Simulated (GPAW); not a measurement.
Crystal: ZrS.

```
CELL_PARAMETERS angstrom
0.00000 2.62500 2.62500
2.62500 0.00000 2.62500
2.62500 2.62500 0.00000
ATOMIC_POSITIONS crystal
Zr 0.00000 0.00000 0.00000
S 0.50000 0.50000 0.50000
```

* Program: GPAW 26.7.0
* Task: relaxation of cell and atoms
* Functional: revPBE
* Dispersion: D4
* Potentials or basis: the program's PAW data sets (release 1.2.1) made for this functional
* Cutoff: 600 eV
* Basis: pw
* k mesh: 9 × 9 × 9
* Occupations: fermi-dirac, width 0.05 eV
* Spin: no spin polarisation

At the start: pressure -6.1 GPa; volume 18.09 Å³/atom.

**Question.** How do energy, volume and symmetry change on relaxing?

**Answer.** Over 4 steps the energy falls by 16.2 meV/atom and the volume is 17.25 Å³/atom (-4.6 %); space group Fm-3m (No. 225, to 0.05 Å).

Step by step:
```csv
step,energy change (eV),largest force (eV/Å),pressure (GPa),volume (Å³)
1,0.0000,0.0000,-6.10,36.18
2,-0.0170,0.0000,-4.34,35.65
3,-0.0323,0.0000,0.30,34.43
4,-0.0324,0.0000,-0.01,34.51
```

Final structure:
```yaml
crystal:
  lattice:
    - [0.00000, 2.58401, 2.58401]
    - [2.58401, 0.00000, 2.58401]
    - [2.58401, 2.58401, 0.00000]
  atoms:
    - { symbol: Zr, position: [0.00000, 0.00000, 0.00000] }
    - { symbol: S, position: [0.50000, 0.50000, 0.50000] }
```

Caveat: the real-space grid changes only in steps as the cell moves; pairwise dispersion overbinds metals, which lowers pressure and volume.

The revPBE+D4 cell relaxation behind this (2 atoms in its input) took 98 s (wall time) on one thread of Arm Neoverse V2. The host was shared with other jobs.
